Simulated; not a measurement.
# ZrO2 (Pnma): reference runs

How does ZrO2 come out in PBE? The cell is run as given and disturbed.

Everything below comes from runs of the program. Logs are shortened: lines on timing, memory, paths and dates and some standing lists are left out, and cuts for length are marked.

## 1. Starting point

It takes space group Pnma (No. 62, orthorhombic). Conventional cell: a = 7.666 Å, b = 3.448 Å, c = 5.426 Å, α = 90.00°, β = 90.00°, γ = 90.00°. Around Zr (site symmetry m) lie 7 O at 2.07 to 2.25 Å. O (site symmetry m) is surrounded by 4 Zr at 2.15 to 2.25 Å. O (site symmetry m) is surrounded by 3 Zr at 2.07 to 2.12 Å.

Measurements of this composition are mostly on another form, of space group No. 14.

## 2. Single point, PBE

input.yaml reads:

```yaml
crystal:
  lattice:
    - [7.66609213, 0.0, 0.0]
    - [0.0, 3.44778885, 0.0]
    - [0.0, 0.0, 5.42584038]
  atoms:
    - { symbol: Zr, position: [0.1695677, 0.75, 0.85604599] }
    - { symbol: Zr, position: [0.6695677, 0.75, 0.64395401] }
    - { symbol: Zr, position: [0.3304323, 0.25, 0.35604599] }
    - { symbol: Zr, position: [0.8304323, 0.25, 0.14395401] }
    - { symbol: O, position: [0.89001977, 0.75, 0.89155425] }
    - { symbol: O, position: [0.64336367, 0.25, 0.86905084] }
    - { symbol: O, position: [0.14336367, 0.25, 0.63094916] }
    - { symbol: O, position: [0.39001977, 0.75, 0.60844575] }
    - { symbol: O, position: [0.60998023, 0.25, 0.39155425] }
    - { symbol: O, position: [0.85663633, 0.75, 0.36905084] }
    - { symbol: O, position: [0.35663633, 0.75, 0.13094916] }
    - { symbol: O, position: [0.10998023, 0.25, 0.10844575] }
hamiltonian:
  xc: pbe
  pseudopotentials: { kind: paw }
kpoints:
  mp_grid: { grid: [4, 8, 5] }
scf:
  occupations: { method: fermi_dirac, width: 0.05 }
output:
  forces: true
  stress: true
  eigenvalues: true
```

Potentials or basis: built-in PAW.

Launch:

```bash
dft run input.yaml --threads 4 --pin off --max-ram 11264MiB --backend cpu --events-out ev --progress --plain --runs-dir out
```

What it wrote:

```text
Warning: RAYON_NUM_THREADS=4 ignored (pool sized by the plan → 4); use --threads N
Engine: dft, aarch64-unknown-linux-gnu
Pseudopotentials: kind: paw
Pseudopotential: Zr, paw, valence charge 12, recommended cutoff 420 eV (normal), Zr.paw
Pseudopotential: O, paw, valence charge 6, recommended cutoff 420 eV (normal), O.paw
Functional definition: PBE
  parameter kappa = 0.804
  parameter beta = 0.06672455060314922
  exchange = pbe_x(kappa = kappa, mu = beta*pi^2/3)
  correlation = pbe_c(beta = beta)
Crystal: 12 atoms, lattice volume = 143.411 Å³
Basis set: ecut = 420 eV, 2793 PW (Γ), exchange–correlation on 108×48×80 points (8 copies of the dense FFT grid, shifted against one another)
Bands: 60, of which v1, the nominal top of the filled ones, is band 48 counted from 1 (47 counted from 0)
Symmetry: 8 space group operations
Space group: Pnma (ITA 62), of the structure as read, at distance tolerance 5.2e-5 Å
k-points: 45 of 160
Non-local potential: Zr, projectors of the file, l = 0: 3, l = 1: 2, l = 2: 2, l = 3: 2
Non-local potential: O, projectors of the file, l = 0: 2, l = 1: 2, l = 2: 1
PAW form: soft (Blöchl's): semilocal exchange-correlation on the pseudo side does not see the compensation charge
PAW one-centre angular grid: Zr, 590 points (default); XC on 64 Gauss nodes
PAW one-centre angular grid: O, 110 points (default); XC on 64 Gauss nodes
Initial density: superposition of atomic densities (neutral atoms: chi_scale 0, normalization atom), corrected by the library's trained network
Initial wavefunctions: pseudopotential atomic-orbital guess
Functional: x = pbe(κ = 0.804, μ = 0.2195149727645171), c = pbe(β = 0.06672455060314922)
SCF iter   1: F=—  HF=-21295.848821 eV  |F-HF|=—  |Δ(HF+E_count)|=         —  Δρ=3.00e-3  dr2=4.61e-3  ethr=1.77e-3  ⟨swp⟩=5.5  Hψ=10402  notcnv=0  defer=1
preconditioner: auto → Resta (q_TF=auto, 2.552 Å⁻¹)  ε∞=4.0  [insulator: Δε(μ)=4.145 eV  Ē_g=16.736 eV  σ=0.050 eV  W_gap=1.00  n_scr=44 (ndim 8)  ℏωp=29.1 eV  f_vac=0.034  D(μ)=0.00/eV (n_scr^D=0)  ε∞_Penn≈4.0]
SCF iter   2: F=—  HF=-21295.850408 eV  |F-HF|=—  |Δ(HF+E_count)|=   1.59e-3  Δρ=1.67e-3  dr2=1.13e-3  ethr=4.81e-6  ⟨swp⟩=2.0  Hψ=5289  notcnv=0  defer=20
SCF iter   3: F=—  HF=-21295.851958 eV  |F-HF|=—  |Δ(HF+E_count)|=   1.55e-3  Δρ=6.63e-4  dr2=4.04e-4  ethr=1.18e-6  ⟨swp⟩=2.0  Hψ=3928  notcnv=0  defer=6
automatic band count: iteration 3 solves 59 bands in place of 60: the levels show a gap, and the empty bands left out lie too high to hold charge; the band table lists the bands solved (type scf.n_extra_bands for more)
SCF iter   4: F=—  HF=-21295.852116 eV  |F-HF|=—  |Δ(HF+E_count)|=   1.58e-4  Δρ=9.75e-5  dr2=6.06e-6  ethr=4.21e-7  ⟨swp⟩=2.0  Hψ=3861  notcnv=0  defer=1
automatic band count: iteration 4 solves 58 bands in place of 59: the levels show a gap, and the empty bands left out lie too high to hold charge; the band table lists the bands solved (type scf.n_extra_bands for more)
SCF iter   5: F=—  HF=-21295.852051 eV  |F-HF|=—  |Δ(HF+E_count)|=   6.51e-5  Δρ=5.24e-5  dr2=2.87e-6  ethr=6.31e-9  ⟨swp⟩=2.0  Hψ=4505  notcnv=0  defer=1
SCF iter   6: F=-21295.852051 eV  HF=-21295.852051 eV  |F-HF|=1.09e-7  |Δ(HF+E_count)|=   4.24e-8  Δρ=1.08e-5  dr2=9.98e-8  ethr=1.04e-10  ⟨swp⟩=8.8  Hψ=12222  notcnv=0
SCF 1 converged in 6 iterations: F = -21295.852051 eV  dr2 = 9.98e-8
SCF converged after 6 iterations
Free energy (F): -21295.852051 eV
Harris-Foulkes:  -21295.852051 eV  (|F-HF|=1.09e-7)
Internal energy: -21295.852051 eV  (E = F + TS)
E sigma→0 (E₀):  -21295.852051 eV
Fermi energy:    12.111420 eV
--- Per-component energies (eV) ---
  E_band       = -392.379767
  E_kinetic    = 2750.046673
  E_local      = -5291.478604  (includes V_loc(G=0)·N_el)
  E_nonlocal   = 685.860637
  E_hartree    = 1796.811997
  E_xc         = -1247.160566
  E_vxc        = -1530.256879  (∫ρ·V_xc dr)
  E_paw        = -13075.694004  (= ΣΔE_a)
  E_vpaw       = -600.202134  (= ΣTr[D̂ρ^β])
  E_aug_tail   = 0.019935  (compensation charges beyond the density's cutoff)
  E_ewald      = -6914.258120
  E_smearing   = -0.000000  (= −TS)
  E_closure    = 0.000000  (closes the sum)
  Σ components = -21295.852051   (vs F -21295.852051, Δ=0.00e0)
--- Forces (eV/Å), atoms counted from 1 ---
  atom   1  Zr     0.03564793     0.00000000     0.02010829
  atom   2  Zr     0.03564793     0.00000000    -0.02010829
  atom   3  Zr    -0.03564793     0.00000000     0.02010829
  atom   4  Zr    -0.03564793     0.00000000    -0.02010829
  atom   5  O      0.02184482     0.00000000    -0.03530032
  atom   6  O     -0.06300150     0.00000000     0.05433607
  atom   7  O     -0.06300150     0.00000000    -0.05433607
  atom   8  O      0.02184482     0.00000000     0.03530032
  atom   9  O     -0.02184482     0.00000000    -0.03530032
  atom  10  O      0.06300150     0.00000000     0.05433607
  atom  11  O      0.06300150     0.00000000    -0.05433607
  atom  12  O     -0.02184482     0.00000000     0.03530032
  max |Σ_I F_I| component: 1.73e-17 eV/Å
--- Stress (GPa, compression-positive) ---
        3.552180      -0.000000      -0.000000
       -0.000000       3.320645       0.000000
       -0.000000       0.000000       3.090182
  P = ⅓ Tr σ = 3.3210 GPa (33.210 kbar)
--- Band table (eV; the first three rows and the last of 45) ---
  k-point 0: bands = ["-37.3496", "-37.3231", "-37.2891", "-37.2714", "-16.0111", "-15.9436", "-15.6903", "-15.5279", "-15.5041", "-15.3460", "-15.2912", "-15.2888", "-15.2311", "-15.2073", "-15.1946", "-15.1611", "-7.3770", "-6.5558", "-6.2780", "-5.9374", "-5.8008", "-5.6860", "-5.4573", "-5.3584", "5.3560", "5.4731", "5.7189", "5.8287", "6.0571", "6.0886", "6.1276", "6.9446", "7.5752", "7.7351", "7.8002", "7.8454", "7.8988", "8.0769", "8.2566", "8.5677", "9.1001", "9.2735", "9.2854", "9.4523", "9.4749", "9.4765", "9.4961", "9.7636", "14.1781", "14.6097", "14.6702", "14.8647", "14.9659", "14.9872", "15.7511", "16.1216", "16.5415", "16.6217"]
  k-point 1: bands = ["-37.3439", "-37.3181", "-37.2949", "-37.2763", "-15.9955", "-15.8841", "-15.6522", "-15.6381", "-15.4505", "-15.3329", "-15.2974", "-15.2845", "-15.2769", "-15.2207", "-15.2069", "-15.1736", "-7.2431", "-6.5246", "-6.3148", "-6.0378", "-5.7981", "-5.6300", "-5.6102", "-5.3024", "5.3500", "5.8048", "5.9407", "5.9428", "6.0979", "6.1426", "6.2223", "6.8268", "7.3578", "7.5144", "7.5507", "7.5709", "8.0094", "8.2123", "8.4743", "8.6261", "8.9856", "9.0162", "9.0845", "9.3636", "9.4982", "9.5130", "9.5391", "9.6812", "14.3539", "14.5858", "14.5926", "14.9498", "15.0046", "15.0636", "15.5865", "16.0593", "16.4035", "16.6724"]
  k-point 2: bands = ["-37.3289", "-37.3102", "-37.3052", "-37.2892", "-15.9272", "-15.8034", "-15.7342", "-15.5487", "-15.5150", "-15.3906", "-15.2984", "-15.2686", "-15.2555", "-15.2461", "-15.2453", "-15.2058", "-6.8972", "-6.5035", "-6.4269", "-6.2666", "-5.7984", "-5.7542", "-5.4845", "-5.3463", "5.5915", "5.9284", "6.2711", "6.3038", "6.4148", "6.4923", "6.5547", "6.6758", "6.7700", "6.8873", "7.2747", "7.3618", "8.1704", "8.1799", "8.2673", "8.4864", "8.7066", "8.8391", "9.2101", "9.2692", "9.4331", "9.5558", "9.5717", "9.6027", "14.5280", "14.5334", "14.7568", "15.1123", "15.1806", "15.1922", "15.2583", "15.8500", "16.0336", "16.1913"]
  k-point 44: bands = ["-37.2822", "-37.2822", "-37.2822", "-37.2822", "-15.9457", "-15.9457", "-15.9457", "-15.9457", "-15.4549", "-15.4549", "-15.4549", "-15.4549", "-15.3111", "-15.3111", "-15.3111", "-15.3111", "-6.2807", "-6.2807", "-6.2807", "-6.2807", "-5.5614", "-5.5614", "-5.5614", "-5.5614", "6.0368", "6.0368", "6.0368", "6.0368", "6.4979", "6.4979", "6.4979", "6.4979", "7.8512", "7.8512", "7.8512", "7.8512", "8.2458", "8.2458", "8.2458", "8.2458", "8.7258", "8.7258", "8.7258", "8.7258", "9.6224", "9.6224", "9.6224", "9.6224", "14.7361", "14.7361", "14.7361", "14.7361", "15.7169", "15.7169", "15.7169", "15.7169", "16.7925", "16.7925"]
```

Run time: 4.9 s. Hardware: 4 threads of Arm Neoverse V2, shared host; peak memory 0.69 GiB.

Results:

* Free energy: -21295.8521 eV
* Pressure: 3.3 GPa
* Largest force: 0.083 eV/Å
* Band gap on the k mesh: 4.15 eV, indirect (least direct gap 4.35 eV)

Forces on the atoms (eV/Å):
```
Zr   0.036  0.000  0.020
Zr   0.036  0.000 -0.020
Zr  -0.036  0.000  0.020
Zr  -0.036  0.000 -0.020
O    0.022  0.000 -0.035
O   -0.063  0.000  0.054
O   -0.063  0.000 -0.054
O    0.022  0.000  0.035
O   -0.022  0.000 -0.035
O    0.063  0.000  0.054
O    0.063  0.000 -0.054
O   -0.022  0.000  0.035
```

Caveat: odd divisions of the mesh miss points on the zone boundary, where band edges often lie, so the gap on the mesh can be too wide; the pressure holds a Pulay correction of +0.7 GPa for the finite cutoff. A k mesh can miss the band edges.

## 3. Single point, PBE (atoms moved at random, drawn with an rms of 0.05 Å)

input.yaml reads:

```yaml
crystal:
  lattice:
    - [7.66609213, 0.0, 0.0]
    - [0.0, 3.44778885, 0.0]
    - [0.0, 0.0, 5.42584038]
  atoms:
    - { symbol: Zr, position: [0.175921, 0.744551, 0.856868] }
    - { symbol: Zr, position: [0.679488, 0.755464, 0.641585] }
    - { symbol: Zr, position: [0.328711, 0.253367, 0.350418] }
    - { symbol: Zr, position: [0.828106, 0.24544, 0.144415] }
    - { symbol: O, position: [0.886761, 0.744756, 0.901589] }
    - { symbol: O, position: [0.642578, 0.237876, 0.873661] }
    - { symbol: O, position: [0.13764, 0.235962, 0.638456] }
    - { symbol: O, position: [0.39251, 0.743525, 0.59691] }
    - { symbol: O, position: [0.614165, 0.241884, 0.391513] }
    - { symbol: O, position: [0.862389, 0.756103, 0.364151] }
    - { symbol: O, position: [0.358293, 0.753265, 0.125558] }
    - { symbol: O, position: [0.111583, 0.255252, 0.109266] }
hamiltonian:
  xc: pbe
  pseudopotentials: { kind: paw }
kpoints:
  mp_grid: { grid: [4, 8, 5] }
scf:
  occupations: { method: fermi_dirac, width: 0.05 }
output:
  forces: true
  stress: true
  eigenvalues: true
```

Potentials or basis: built-in PAW.

Launch:

```bash
dft run input.yaml --threads 4 --pin off --max-ram 11264MiB --backend cpu --events-out ev --progress --plain --runs-dir out
```

It took 16 s on 4 threads of Arm Neoverse V2, shared host; peak memory 0.78 GiB.

It converged, with:

| Quantity | Value |
| --- | --- |
| Free energy | -21295.6756 eV |
| Pressure | 3.3 GPa |
| Largest force | 1.000 eV/Å |
| Band gap on the k mesh | 4.15 eV, indirect (least direct gap 4.25 eV) |

Forces in eV/Å, atoms in the order of the input:
```
Zr  -0.739 -0.084 -0.461
Zr  -0.659 -0.403  0.185
Zr   0.012 -0.175  0.870
Zr   0.274  0.216 -0.276
O    0.497  0.033 -0.646
O   -0.166  0.398 -0.518
O    0.634  0.429 -0.643
O   -0.228 -0.001  0.340
O   -0.157  0.285  0.126
O   -0.019 -0.434  0.785
O    0.426 -0.060  0.077
O    0.125 -0.203  0.162
```

Stress tensor (GPa, compression positive):
```
 1.51 -1.00  0.79
-1.00  3.53 -0.42
 0.79 -0.42  4.85
```

Levels at points of the mesh, in eV from the valence-band top:
| k point | band 44 | band 45 | band 46 | band 47 | band 48 | band 49 | band 50 | band 51 | band 52 | band 53 |
| --- | --- | --- | --- | --- | --- | --- | --- | --- | --- | --- |
| (0.00, 0.00, 0.00) | -0.65 | -0.59 | -0.49 | -0.45 | -0.27 | 4.19 | 4.57 | 4.65 | 4.84 | 4.90 |
| (0.00, -0.50, 0.00) | -0.85 | -0.41 | -0.36 | -0.13 | -0.08 | 4.52 | 4.63 | 4.80 | 5.09 | 5.43 |
| (-0.50, 0.00, 0.00) | -0.66 | -0.57 | -0.55 | -0.36 | -0.34 | 4.40 | 4.52 | 4.63 | 4.86 | 4.96 |
| (-0.50, -0.50, 0.00) | -0.92 | -0.47 | -0.39 | -0.33 | -0.33 | 4.68 | 4.72 | 4.79 | 5.09 | 5.44 |

Caveat: odd divisions of the mesh miss points on the zone boundary, where band edges often lie, so the gap on the mesh can be too wide; the pressure holds a Pulay correction of +0.7 GPa for the finite cutoff.
